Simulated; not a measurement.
Input and command of a calculation (plane waves; scalar-relativistic PAW potentials unless the input names others):

```yaml
crystal:
  lattice:
    - [3.7220605035, -0.0005405036, 0.0]
    - [-1.8614925485, 3.1853578011, 0.0]
    - [0.0, 0.0, 6.7438204406]
  atoms:
    - { symbol: Zr, position: [0.0, 0.0, 0.0] }
    - { symbol: S, position: [0.6658663025, 0.331643308, 0.7862592683] }
    - { symbol: S, position: [0.3341336975, 0.668356692, 0.2137407317] }
basis:
  ecutwfc: 420
kpoints:
  mp_grid: { grid: [12, 12, 4] }
hamiltonian:
  xc: pbe96
scf:
  occupations: { method: gaussian, width: 0.02 }
  max_iter: 100
output:
  forces: true
  eigenvalues: true
  stress: true
```

```bash
dft run input.yaml --threads 1 --pin off --max-ram 2560MiB --backend cpu --events-out ev --progress --plain --runs-dir out
```

Task: What will the program do with this input?

Result: The program refuses it, because of an unknown functional (hamiltonian.xc: "pbe" → "pbe96"). With the sound run's settings it is accepted.

Abridged log:
```
Error: YAML parse error: error: line 15 column 7: hamiltonian.xc: unknown variant `pbe96`, expected one of `lda`, `lda-pw`, `pw92`, `pbe`, `pbesol`, `rpbe`, `revpbe`, `blyp`, `pbe0`, `revpbe0`, `b3lyp`, `b3lyp5`, `hse06`, `wpbeh`, `hiss`, `lc_wpbe`, `cam_b3lyp`, `hf`, `r2scan`, `r2scanh`, `r2scan0`, `r2scan50`
  --> <input>:15:7
   |
13 |   mp_grid: { grid: [12, 12, 4] }
14 | hamiltonian:
15 |   xc: pbe96
   |       ^ hamiltonian.xc: unknown variant `pbe96`, expected one of `lda`, `lda-pw`, `pw92`, `pbe`, `pbesol`, `rpbe`, `revpbe`, `blyp`, `pbe0`, `revpbe0`, `b3lyp`, `b3lyp5`, `hse06`, `wpbeh`, `hiss`, `lc_wpbe`, `cam_b3lyp`, `hf`, `r2scan`, `r2scanh`, `r2scan0`, `r2scan50`
16 | scf:
17 |   occupations: { method: gaussian, width: 0.02 }
   |
```